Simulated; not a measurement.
# Bi under changes of volume

One of the cells (33.614 Å³/atom); the others are scaled copies at fixed shape and fractional positions:

```
CELL_PARAMETERS angstrom
3.23838 0.00000 0.00000
0.00000 3.22164 0.00000
-0.08045 0.00000 6.44389
ATOMIC_POSITIONS crystal
Bi 0.54425 0.00000 0.74958
Bi 0.45575 0.00000 0.25042
```

This isn't the form of Bi at room conditions, which is rhombohedral.

```yaml
Program: an electronic-structure code
Functional: r2SCAN
Potentials_or_basis: all-electron LAPW, scalar-relativistic
Cutoff: 188 eV (chosen from the basis error)
Basis_error_allowed: 0.001 eV/atom
k_mesh: 8 × 8 × 4
Occupations: fermi-dirac, width 0.05 eV
Spin: no spin polarisation
```

| volume (Å³/atom) | energy over the lowest point (meV/atom) | pressure (GPa) | largest force (eV/Å) |
| --- | --- | --- | --- |
| 31.597 | 40.64 | 5.2 | 0.019 |
| 32.270 | 22.18 | 3.7 | 0.020 |
| 32.942 | ? | ? | ? |
| 33.614 | 2.44 | 1.1 | 0.026 |
| 34.286 | 0.00 | 0.1 | 0.030 |
| 34.959 | 1.79 | -0.9 | 0.034 |
| 35.631 | 7.41 | -1.7 | 0.038 |

Task: What does the run at 32.942 Å³/atom give?

Result: Energy over the lowest point 9.64 meV/atom; pressure 2.3 GPa; largest force 0.022 eV/Å.

Worked out: A Birch-Murnaghan fit of order 3 (a polynomial in V^(-2/3)) to the other rows has its minimum at 34.33 Å³/atom with B0 = V·E''(V) = 51 GPa and B' = 4.6 at fixed shape and positions, which overstates the stiffness. It gives 9.66 meV/atom at 32.942 Å³/atom, against the run's 9.64, and -dE/dV = 2.3 GPa, against 2.3.

Energies are extrapolated to zero smearing.

Timing: 7 timed runs behind this (r2SCAN single point; inputs of 2 atoms) took 25 to 26 s of wall time each (median 25 s), on one thread of Intel Xeon Platinum 8488C (Sapphire Rapids). Launch command: `dft run input.yaml --threads 1 --pin off --max-ram 3072MiB --backend cpu --events-out ev --progress --plain --runs-dir out`. The hosts were shared, and the program was a development build.
